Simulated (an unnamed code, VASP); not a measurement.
# Cross-check of Hf31WO64 (W_Hf) between VASP and the unnamed code

One calculation is typed for both programs; each brings its own data sets. How far apart do they land? The structure shown is the end of the unnamed-code relaxation below.

Calculated with the unnamed code; plane waves, with VASP 6.6.1 beside it; r2SCAN.

### Step 1. Starting point

The cell holds 96 atoms: 31 Hf, 64 O and 1 W. Cell: a = 10.229 Å, b = 10.363 Å, c = 10.593 Å, α = 90.0°, β = 99.5°, γ = 90.0°. It derives from HfO2 (HfO2 (P2_1/c)). Nearest the centre at fractional (0.638, 0.521, 0.604): W96 at 0.22 Å, O92 at 2.00 Å, O75 at 2.13 Å, O45 at 2.14 Å, O90 at 2.19 Å, O87 at 2.22 Å, O64 at 2.27 Å, O89 at 2.50 Å. The cell carries charge −1.

### Step 2. The unnamed code: relaxation, r2SCAN

The unnamed code runs on its PAW soft_1 files.

This run makes the geometry at which the two programs are then compared.

input.yaml reads:

```yaml
crystal:
  lattice:
    - [10.22945049, 0.0, 0.00878192]
    - [0.0, 10.36262867, 0.0]
    - [-1.7504376, 0.0, 10.44767514]
  atoms:
    - { symbol: Hf, position: [0.13808867, 0.22908642, 0.35413071] }
    - { symbol: Hf, position: [0.36191133, 0.47908642, 0.39586929] }
[... 3 atom lines left out ...]
    - { symbol: O, position: [0.27600151, 0.12118579, 0.26078904] }
    - { symbol: O, position: [0.27600151, 0.12881421, 0.01078904] }
[... 7 atom lines left out ...]
    - { symbol: Hf, position: [0.36191133, 0.27091358, 0.64586929] }
[... 1 atom line left out ...]
    - { symbol: O, position: [0.22399849, 0.37118579, 0.98921096] }
    - { symbol: O, position: [0.27600151, 0.12118579, 0.76078904] }
[... 2 atom lines left out ...]
    - { symbol: O, position: [0.03497133, 0.16673768, 0.67213161] }
    - { symbol: O, position: [0.46502867, 0.41673768, 0.57786839] }
    - { symbol: O, position: [0.46502867, 0.33326232, 0.82786839] }
[... 1 atom line left out ...]
    - { symbol: Hf, position: [0.13808867, 0.72908642, 0.35413071] }
[... 3 atom lines left out ...]
    - { symbol: O, position: [0.22399849, 0.87118579, 0.48921096] }
[... 1 atom line left out ...]
    - { symbol: O, position: [0.27600151, 0.62881421, 0.01078904] }
    - { symbol: O, position: [0.22399849, 0.87881421, 0.23921096] }
[... 5 atom lines left out ...]
    - { symbol: Hf, position: [0.36191133, 0.97908642, 0.89586929] }
[... 6 atom lines left out ...]
    - { symbol: O, position: [0.03497133, 0.66673768, 0.67213161] }
    - { symbol: O, position: [0.46502867, 0.91673768, 0.57786839] }
[... 2 atom lines left out ...]
    - { symbol: Hf, position: [0.63808867, 0.22908642, 0.35413071] }
[... 4 atom lines left out ...]
    - { symbol: O, position: [0.77600151, 0.12118579, 0.26078904] }
    - { symbol: O, position: [0.77600151, 0.12881421, 0.01078904] }
[... 1 atom line left out ...]
    - { symbol: O, position: [0.53497133, 0.16673768, 0.17213161] }
    - { symbol: O, position: [0.96502867, 0.41673768, 0.07786839] }
[... 1 atom line left out ...]
    - { symbol: O, position: [0.53497133, 0.08326232, 0.42213161] }
    - { symbol: Hf, position: [0.63808867, 0.22908642, 0.85413071] }
    - { symbol: Hf, position: [0.86191133, 0.47908642, 0.89586929] }
    - { symbol: Hf, position: [0.86191133, 0.27091358, 0.64586929] }
    - { symbol: Hf, position: [0.63808867, 0.02091358, 0.60413071] }
[... 2 atom lines left out ...]
    - { symbol: O, position: [0.77600151, 0.12881421, 0.51078904] }
[... 4 atom lines left out ...]
    - { symbol: O, position: [0.53497133, 0.08326232, 0.92213161] }
    - { symbol: Hf, position: [0.63808867, 0.72908642, 0.35413071] }
    - { symbol: Hf, position: [0.86191133, 0.97908642, 0.39586929] }
    - { symbol: Hf, position: [0.86191133, 0.77091358, 0.14586929] }
    - { symbol: Hf, position: [0.63808867, 0.52091358, 0.10413071] }
    - { symbol: O, position: [0.72399849, 0.87118579, 0.48921096] }
    - { symbol: O, position: [0.77600151, 0.62118579, 0.26078904] }
[... 1 atom line left out ...]
    - { symbol: O, position: [0.72399849, 0.87881421, 0.23921096] }
    - { symbol: O, position: [0.53497133, 0.66673768, 0.17213161] }
    - { symbol: O, position: [0.96502867, 0.91673768, 0.07786839] }
[... 1 atom line left out ...]
    - { symbol: O, position: [0.53497133, 0.58326232, 0.42213161] }
[... 2 atom lines left out ...]
    - { symbol: Hf, position: [0.86191133, 0.77091358, 0.64586929] }
[... 1 atom line left out ...]
    - { symbol: O, position: [0.72399849, 0.87118579, 0.98921096] }
    - { symbol: O, position: [0.77600151, 0.62118579, 0.76078904] }
    - { symbol: O, position: [0.77600151, 0.62881421, 0.51078904] }
    - { symbol: O, position: [0.72399849, 0.87881421, 0.73921096] }
[... 2 atom lines left out ...]
    - { symbol: O, position: [0.96502867, 0.83326232, 0.82786839] }
    - { symbol: O, position: [0.53497133, 0.58326232, 0.92213161] }
  host:
    repeats: [2, 2, 2]
    atoms:
      - { symbol: Hf, position: [0.27617734, 0.45817284, 0.70826142] }
      - { symbol: Hf, position: [0.72382266, 0.95817284, 0.79173858] }
      # ... 10 more atoms of the perfect host
total_charge: -1
basis:
  ecutwfc: 500
  xc_grid: 2
hamiltonian:
  xc: r2scan
  pseudopotentials: { kind: paw, paw: { folder: soft_1 } }
kpoints:
  mp_grid: { grid: [1, 1, 1], shift: [0.25, 0.25, 0.25] }
magnetization:
  spin_polarized: true
  initial_magnetization: 3
  spin_locking: { lock_magnetization: hard }
scf:
  occupations: { method: fixed }
  max_iter: 80
output:
  forces: true
  charged_corrections:
    epsilon: [[5.04, 0.0, 0.14], [0.0, 5.06, 0.0], [0.14, 0.0, 4.74]]
    static_epsilon: [[21.35, 0.0, 1.58], [0.0, 19.46, 0.0], [1.58, 0.0, 15.71]]
    defect_position: [0.638089, 0.520914, 0.604131]
relax:
  f_tol: 0.02
  max_steps: 80
  random_displacement: { amplitude: 0.05, seed: 5355 }
checkpoint:
  write: "../qm1_M3.relax.run"
  compress: false
  write_wavefunctions: true
  write_every: 100000
```

Launch:

```
> dft run input.yaml --threads 32 --pin off --max-ram 56524MiB --backend cuda --events-out ev --progress --plain --runs-dir out --max-vram 78GiB
```

The log of the run:

```text
Warning: This run holds its total moment fixed (magnetization.spin_locking.lock_magnetization: hard) and mixes its density by anderson or broyden (scf.mixing.algorithm, typed or taken by auto). Slabs  [...]
Engine: dft, aarch64-unknown-linux-gnu
[...]
Pseudopotential: Hf, paw, valence charge 26, recommended cutoff 500 eV (meta_gga), soft_1/Hf.paw
Pseudopotential: O, paw, valence charge 6, recommended cutoff 500 eV (meta_gga), soft_1/O.paw
Pseudopotential: W, paw, valence charge 14, recommended cutoff 500 eV (meta_gga), soft_1/W.paw
Functional definition: r2SCAN
[...]
Crystal: 96 atoms, lattice volume = 1107.655 Å³
Basis set: ecut = 500 eV, 28081 PW (Γ), exchange–correlation on 150×160×160 points (8 copies of the dense FFT grid, shifted against one another)
Bands: 725, of which v1, the nominal top of the filled ones, is band 603 counted from 1 (602 counted from 0)
[...]
k-points: 1
[...]
Functional: x = r2scan, c = r2scan; τ floored in thin density (d = 2e-4 eV/Å³)
SCF iter   1: F=—  HF=-534732.371278 eV  |F-HF|=—  |Δ(HF+E_count)|=         —  Δρ=5.62e-2 (↑5.62e-2 ↓4.51e-2)  dr2=1.75e2  dr2_τ=2.10e0  dr2_m=3.49e0  M=3.000 μB ∫|m|=3.217 μB  β_m=1.20  ethr=3.10e-3  [...]
[...]
spin=Collinear: Resta preconditioning applied to the charge; magnetization (m = ρ↑ − ρ↓) channel mixes plain (no charge-response kernel on spin).
SCF iter   2: F=—  HF=-534711.035096 eV  |F-HF|=—  |Δ(HF+E_count)|=    2.13e1  Δρ=3.31e-2 (↑3.09e-2 ↓3.31e-2)  dr2=7.10e1  dr2_τ=4.64e-1  dr2_m=1.26e-1  M=3.000 μB ∫|m|=3.186 μB  β_m=1.20  ethr=3.10e- [...]
[...]
SCF 1 converged in 17 iterations: F = -534708.105599 eV  dr2 = 1.18e-6
[...]
SCF 2 converged in 9 iterations: F = -534709.752305 eV  dr2 = 5.51e-5
[...]
SCF 8 converged in 2 iterations: F = -534710.654962 eV  dr2 = 3.00e-8
[...]
```

It took 18 s on 1 × NVIDIA GB200 (shared by up to 2 runs) with 32 threads of Arm Neoverse V2, shared host; peak memory 4.2 GiB.

### Step 3. VASP: single point, r2SCAN

The same cell, functional and mesh now go to VASP, with its own data sets.

Lines of VASP's logs that name or quote its potential files are left out.

INCAR reads:

```
SYSTEM = Hf31WO64
PREC = Accurate
ENCUT = 580
EDIFF = 1E-06
NELM = 200
ISMEAR = 0
SIGMA = 0.01
LREAL = Auto
ALGO = Normal
METAGGA = R2SCAN
LASPH = .TRUE.
NELECT = 701
NBANDS = 424
ISPIN = 2
MAGMOM = 0 0 0 0 0 0 0.02 0 0 0 0 0 0 0 0.01 0 0 0 0 0 0 0 0 0 0.01 0 0 0 0.01 0 0 0 0 -0 -0 0 0 0 0 0 0 0 0 0 0.03 0 0 0 0 0 0 0 0 0 0 0 0 0 0 0 0 0 0 0.03 0 0 0 0 0 0 0 0 -0 0 0.03 -0 0 0 0 0 -0 0 0 -0 0 0 0.03 0 0.03 0.03 -0 0.03 -0 0 0 1.27
LMAXMIX = 4
LORBIT = 11
LWAVE = .FALSE.
LCHARG = .FALSE.
ISIF = 2
ISYM = 0
NUPDOWN = 3
GGA_COMPAT = .FALSE.
LMIXTAU = .TRUE.
NCORE = 2
```

POSCAR reads:

```
Hf31WO64
1.0
   10.2294504900      0.0000000000      0.0087819200
    0.0000000000     10.3626286700      0.0000000000
   -1.7504376000      0.0000000000     10.4476751400
Hf O W
31 64 1
Direct
    0.1364500000      0.2285400000      0.3545700000
    0.3591600000      0.4776700000      0.3957000000
[... 3 atom lines left out ...]
    0.3622600000      0.4793200000      0.8959100000
    0.3594400000      0.2696300000      0.6466600000
[... 7 atom lines left out ...]
    0.3672800000      0.7682600000      0.6460300000
[... 1 atom line left out ...]
    0.6381400000      0.2275500000      0.3535800000
    0.8612900000      0.4803000000      0.3973800000
[... 2 atom lines left out ...]
    0.6389200000      0.2326500000      0.8535400000
    0.8614400000      0.4825500000      0.8952900000
    0.8606800000      0.2744700000      0.6473900000
[... 1 atom line left out ...]
    0.6386200000      0.7302000000      0.3558400000
[... 3 atom lines left out ...]
    0.6398800000      0.7254200000      0.8525800000
[... 1 atom line left out ...]
    0.8593100000      0.7676500000      0.6475200000
    0.2194000000      0.3701800000      0.4885100000
[... 5 atom lines left out ...]
    0.4655100000      0.3336600000      0.3281100000
[... 6 atom lines left out ...]
    0.4555600000      0.4158900000      0.5791800000
    0.4635500000      0.3320700000      0.8294000000
[... 2 atom lines left out ...]
    0.2749900000      0.6215400000      0.2604800000
[... 4 atom lines left out ...]
    0.4652300000      0.8359100000      0.3268300000
    0.0354100000      0.5829200000      0.4214500000
[... 1 atom line left out ...]
    0.2770100000      0.6209500000      0.7609500000
    0.2756100000      0.6283000000      0.5103100000
[... 1 atom line left out ...]
    0.0361800000      0.6672800000      0.6722600000
    0.4652600000      0.9180000000      0.5776800000
    0.4668200000      0.8332800000      0.8267300000
    0.0380100000      0.5839300000      0.9231600000
    0.7235000000      0.3672000000      0.4880300000
[... 2 atom lines left out ...]
    0.7237600000      0.3793100000      0.2396300000
[... 4 atom lines left out ...]
    0.7240400000      0.3721400000      0.9905100000
    0.7762600000      0.1235900000      0.7612800000
    0.7762100000      0.1283900000      0.5112600000
    0.7256100000      0.3831700000      0.7414400000
    0.5350900000      0.1685400000      0.6717900000
    0.9654200000      0.4171400000      0.5775500000
    0.9662000000      0.3356600000      0.8280000000
[... 1 atom line left out ...]
    0.7230300000      0.8712500000      0.4900900000
    0.7755000000      0.6220300000      0.2623400000
    0.7751600000      0.6276200000      0.0154100000
[... 1 atom line left out ...]
    0.5351300000      0.6682400000      0.1724900000
[... 2 atom lines left out ...]
    0.5286600000      0.5883500000      0.4173800000
[... 1 atom line left out ...]
    0.7922700000      0.6351300000      0.7762300000
    0.7799100000      0.6279500000      0.5104600000
    0.7244900000      0.8820000000      0.7394800000
    0.5386500000      0.6652000000      0.6714500000
[... 2 atom lines left out ...]
    0.5350900000      0.5826700000      0.9234000000
    0.6283800000      0.5122400000      0.5865300000
```

KPOINTS reads:

```
Points of the shifted mesh
1
Reciprocal
 0.2500000000  0.2500000000  0.2500000000 1
```

PAW data sets: Hf_pv, O and W (PBE family, release 64).

Launch:

```
> mpirun -np 8 vasp_std
```

The log of the run:

```text
[banner, memory and clock lines left out]
running    8 mpi-ranks, on    1 nodes
[...]
|                                                                             |
|               ----> ADVICE to this user running VASP <----                  |
|                                                                             |
|     You enforced a specific xc type in the INCAR file but a different       |
|     [... a line on the potential file left out ...]
|     I HOPE YOU KNOW WHAT YOU ARE DOING!                                     |
|                                                                             |

 LDA part: xc-table for (None), standard interpolation
 POSCAR, INCAR and KPOINTS ok, starting setup
[...]
entering main loop
       N       E                     dE             d eps       ncg     rms          rms(c)
DAV:   1     0.400225695432E+04    0.40023E+04   -0.43205E+05  1696   0.185E+03
DAV:   2    -0.210421400817E+04   -0.61065E+04   -0.58720E+04  2000   0.477E+02
DAV:   3    -0.255817737006E+04   -0.45396E+03   -0.44996E+03  1984   0.115E+02
DAV:   4    -0.256920681553E+04   -0.11029E+02   -0.10950E+02  2008   0.194E+01
DAV:   5    -0.256955185585E+04   -0.34504E+00   -0.34327E+00  1992   0.305E+00BRMIX: very serious problems
 the old and the new charge density differ
 old charge density:   700.00000 new  700.99999
    0.329E+02
DAV:   6    -0.232349034139E+04    0.24606E+03   -0.67869E+02  2000   0.375E+01    0.255E+02
DAV:   7    -0.221084662540E+04    0.11264E+03   -0.10393E+02  1944   0.182E+01    0.561E+01
DAV:   8    -0.227288415103E+04   -0.62038E+02   -0.77270E+01  1880   0.158E+01    0.434E+01
DAV:   9    -0.216132103536E+04    0.11156E+03   -0.47640E+01  1872   0.116E+01    0.364E+01
[...]
DAV:  20    -0.219473521544E+04   -0.84528E-04   -0.20758E-05  1832   0.105E-02    0.977E-03
DAV:  21    -0.219473522268E+04   -0.72389E-05   -0.57089E-06  1744   0.556E-03    0.714E-03
DAV:  22    -0.219473522251E+04    0.17053E-06   -0.12032E-06  1152   0.278E-03
   1 F= -.21947352E+04 E0= -.21947352E+04  d E =-.148356E-19  mag=     3.0000
```

Parts of OUTCAR (step 3):

```text
  FREE ENERGIE OF THE ION-ELECTRON SYSTEM (eV)
  ---------------------------------------------------
  free  energy   TOTEN  =     -2194.7352225051 eV

  energy  without entropy=    -2194.7352225051  energy(sigma->0) =    -2194.73522251

 magnetization (x)
# of ion       s       p       d       tot
------------------------------------------
    1        0.000   0.000   0.001   0.001
    2        0.002   0.000   0.008   0.011
    3        0.000   0.000   0.000   0.001
    4        0.000   0.000   0.000   0.000
    5        0.000   0.000   0.001   0.001
    6        0.000   0.000   0.000   0.001
    7        0.002   0.005   0.040   0.047
    8        0.000   0.000   0.000   0.001
    9        0.000   0.000   0.001   0.001
   10        0.000   0.000   0.002   0.002
   11        0.000   0.000   0.000   0.000
   12        0.000   0.000   0.000   0.000
   13        0.000   0.000   0.001   0.001
[...]
--------------------------------------------------
tot          0.058   0.206   2.549   2.813
```

The cell holds one magnetic atom, so no antiferromagnetic order fits into it. The cell is charged against a uniform background.

The run ends at a pressure of -2.08 GPa, with forces up to 0.27 eV/Å.

### Step 4. Comparison

Known differences besides the potentials themselves: VASP starts from the moments at which the unnamed code ended; VASP keeps PBE cores, the unnamed code makes them for the functional; fixed occupations in the unnamed code, narrow Gaussian smearing in VASP; the cutoff is 500 eV in the unnamed code and 580 eV in VASP (PREC = Accurate, projectors in real space); site moments are counted in spheres of each program's own size. Total energies have different zeros and are not compared.

The two programs side by side:

```
                             quantity  unnamed  VASP  difference
total moment, fixed by the input (μB)    3.00  3.00        0.00
                   moment on W96 (μB)    1.27  2.45       -1.18
```

Forces on 7 of the 96 atoms, those with the largest forces and the largest differences (eV/Å; atoms numbered as in POSCAR):

| atom | unnamed code x, y, z | VASP x, y, z |
| --- | --- | --- |
| Hf31 | 0.001, -0.001, 0.005 | 0.067, -0.004, 0.091 |
| O45 | -0.002, 0.002, 0.001 | -0.217, -0.132, -0.084 |
| O64 | 0.001, 0.001, 0.001 | 0.100, -0.088, -0.078 |
| O75 | -0.001, -0.003, -0.003 | 0.089, -0.084, 0.068 |
| O87 | 0.001, 0.001, -0.001 | -0.039, 0.049, -0.122 |
| O92 | 0.001, -0.002, 0.000 | -0.099, 0.142, 0.122 |
| W96 | 0.002, 0.002, 0.006 | 0.095, 0.018, 0.059 |

The forces differ by 48 meV/Å r.m.s., where the r.m.s. force is 0.001 eV/Å in the unnamed code and 0.048 eV/Å in VASP: the atoms lie near their places of rest in the unnamed code, so a percentage would say little (all taken over all components). The cell carries a charge of -1 e against a uniform background, so its pressure also hangs on how the neutralising background is counted, and in a defect's cell a gap may be the spacing between its levels. The total moments and the pattern agree; the site moments differ because the programs count them in spheres of different size.

### Step 5. What came out

- r.m.s. force difference (single point, r2SCAN): 48 meV/Å

In words: The r.m.s. force difference is 48 meV/Å (single point, r2SCAN), beyond the 12 meV/Å picked in this series as the mark of a large difference. The data sets hold unlike numbers of valence electrons (1205 in the unnamed code and 701 in VASP), so part of the differences may come from the potentials. What causes the difference of the single point, r2SCAN pair stays open here. How closely two codes agree says nothing of how well the functional describes the real material.

[Lines on the potential files, build, host, timing and source positions are cut from VASP's logs without a mark.]

[Logs are printed without paths, hosts, clocks, repeated set-up lines and the standing remarks that a program may print on its own settings, such as how far it seeks lower states.]

[Hosts, paths, dates, database ids (printed as entryN), source tags and the programs' standing remarks are cut or masked in the printed files.]

[VASP runs that did not converge can be left out without a line of their own.]
